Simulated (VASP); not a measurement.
Crystal: PtSeS.

```
Pt Se S
1.0
     3.68248    0.00000    0.00000
    -1.84124    3.18912    0.00000
     0.00000    0.00000    5.42638
Pt Se S
1 1 1
Direct
  0.33333 0.66667 0.00807
  0.00000 0.00000 0.76167
  0.66667 0.33333 0.23026
```

The cell comes from a database or a generator and needn't be the stable form of this composition.

* Program: VASP 6.6.1
* Task: relaxation of cell and atoms
* Functional: PBEsol
* Potentials or basis: VASP PAW PBE potentials, release 64 (Pt, Se, S)
* Cutoff: 600 eV
* k mesh: 12 × 12 × 8
* Occupations: gaussian, width 0.02 eV
* Spin: no spin polarisation

At the start: pressure -5.1 GPa; volume 21.24 Å³/atom.

Task: How do energy, volume and symmetry change on relaxing?

Result: Over 36 steps the energy falls by 24.4 meV/atom and the volume is 18.52 Å³/atom (-12.8 %); space group P3m1 (No. 156, to 0.05 Å).

The path:
```tsv
step	energy change (eV)	largest force (eV/Å)	pressure (GPa)	volume (Å³)
1	0.0000	0.5024	-5.08	63.73
2	0.0893	1.3180	10.60	57.72
3	-0.0433	0.0863	-0.21	61.43
4	-0.0433	0.0995	-0.10	61.38
5	-0.0444	0.0724	-0.11	61.24
6	-0.0454	0.2420	-0.10	60.80
7	-0.0458	0.2429	-0.11	60.74
8	-0.0469	0.2514	-0.13	60.56
9	-0.0490	0.2678	-0.14	60.20
10	-0.0530	0.2991	-0.16	59.48
11	-0.0598	0.3510	-0.05	58.01
12	-0.0599	0.4448	0.79	55.01
13	-0.0625	0.4053	0.34	56.63
14	-0.0678	0.2603	-0.09	56.35
15	-0.0682	0.1818	-1.21	55.53
16	-0.0709	0.0514	-0.68	55.93
17	-0.0723	0.0893	0.04	55.55
18	-0.0723	0.1033	0.20	55.46
19	-0.0729	0.0513	0.08	55.44
20	-0.0731	0.0104	-0.06	55.43
21	-0.0731	0.0115	-0.07	55.43
22	-0.0732	0.0036	0.06	55.39
23	-0.0732	0.0032	0.07	55.39
24	-0.0732	0.0044	0.05	55.40
25	-0.0732	0.0088	0.02	55.41
26	-0.0732	0.0185	-0.01	55.45
27	-0.0732	0.0366	-0.09	55.53
28	-0.0732	0.0197	-0.03	55.47
29	-0.0732	0.0169	0.01	55.47
30	-0.0732	0.0079	0.06	55.48
31	-0.0732	0.0070	0.05	55.51
32	-0.0732	0.0091	0.00	55.57
33	-0.0732	0.0092	-0.03	55.58
34	-0.0732	0.0088	-0.05	55.57
35	-0.0732	0.0083	-0.01	55.57
36	-0.0732	0.0020	0.00	55.57
```

Final structure:
```xyz
3
Lattice="3.6659 0.0000 0.0000 -1.8330 3.1748 0.0000 0.0000 0.0000 4.7746" Properties=species:S:1:pos:R:3 pbc="T T T"
Pt    0.0000    2.1165    0.0450
Se    0.0000    0.0000    3.5170
S     1.8330    1.0583    1.2126
```

Caveat: the PAW data sets were made with another functional, which shifts forces and pressure a little; this functional lacks dispersion, which binds the layers, so the pressure and a relaxed spacing across them are unreliable.

Run time: the PBEsol cell relaxation behind this (3 atoms in its input) needed 19 min on one MPI rank of Intel Xeon 6975P-C (Granite Rapids). The command was `mpirun -np 1 vasp_std > vasp.out`. The host was shared, so the time is rough.
